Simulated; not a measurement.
Structure: an 8-atom cell of BaZnAsF (P4/nmm) from a materials database, at its r2SCAN minimum. The symmetry is P4/nmm (No. 129, tetragonal); conventional cell a = 4.235 Å, c = 9.557 Å, 21.42 Å³ an atom. Ba is surrounded by 4 F at 2.63 Å and 4 As at 3.46 Å; Zn is surrounded by 4 As at 2.58 Å; As is surrounded by 4 Zn at 2.58 Å and 4 Ba at 3.46 Å; F is surrounded by 4 Ba at 2.63 Å.

```xyz
8
Lattice="4.2350 0.0000 0.0000 0.0000 4.2350 0.0000 0.0000 0.0000 9.5566" Properties=species:S:1:pos:R:3 pbc="T T T"
Ba    0.0000    2.1175    7.9944
Ba    2.1175    0.0000    1.5622
Zn    2.1175    2.1175    4.7783
Zn    0.0000    0.0000    4.7783
As    0.0000    2.1175    3.3013
As    2.1175    0.0000    6.2553
F     2.1175    2.1175    0.0000
F     0.0000    0.0000    0.0000
```

The questions ask for values computed with a PAW code on this geometry. No magnetic order and no zero-point or thermal motion.

Given (6×6×4 mesh): PBE gives a direct gap of 0.26 eV at Γ.

(1) How does the gap change from PBE to PBE+SOC (6×6×4)?

(2) Estimate the gap with r2SCAN on 6×6×4.

(3) How does the gap change from PBE to HSE06 (4×4×2)?

(4) What do these levels agree on?

Answers

(1) With PBE+SOC the gap is 0.16 eV and direct, at Γ. The gap differs by -0.10 eV from PBE's.

(2) The r2SCAN gap is direct at Γ: 0.59 eV. The gap differs by +0.33 eV from PBE's.

(3) HSE06 gives a direct gap of 1.02 eV at Γ. The gap differs by +0.76 eV from PBE's.

(4) r2SCAN covers 43 % of the step from PBE to HSE06, while HSE06 needs about 7 times r2SCAN's rough cost (on a coarser mesh). For gaps to 0.1 eV, spin-orbit coupling (up to 0.099 eV on PBE's least or direct gap) is at the margin. Among these functionals the gap stays direct.

Only the levels marked +SOC include spin-orbit coupling.

Small gaps with spin-orbit coupling can be splittings of inverted bands, not the fundamental gap; semilocal functionals often invert bands that the real crystal keeps in order.

Time and hardware: 7 timed runs behind this (inputs of 8 atoms) needed 13 s to 2.1 min of wall time each (median 65 s), on 4 threads of Arm Neoverse V1. Of these: PBE band structure, 13 s; r2SCAN single point, 16 s; PBE relaxation, 33 s; r2SCAN relaxation, 65 s; HSE06 single point, 2 min. Launch command: `dft run input.yaml --threads 4 --pin off --max-ram 5529MiB --backend cpu --events-out ev --progress --plain --runs-dir out`. Each time covers all that its run computed. The hosts were shared with other jobs. The program was a development build.
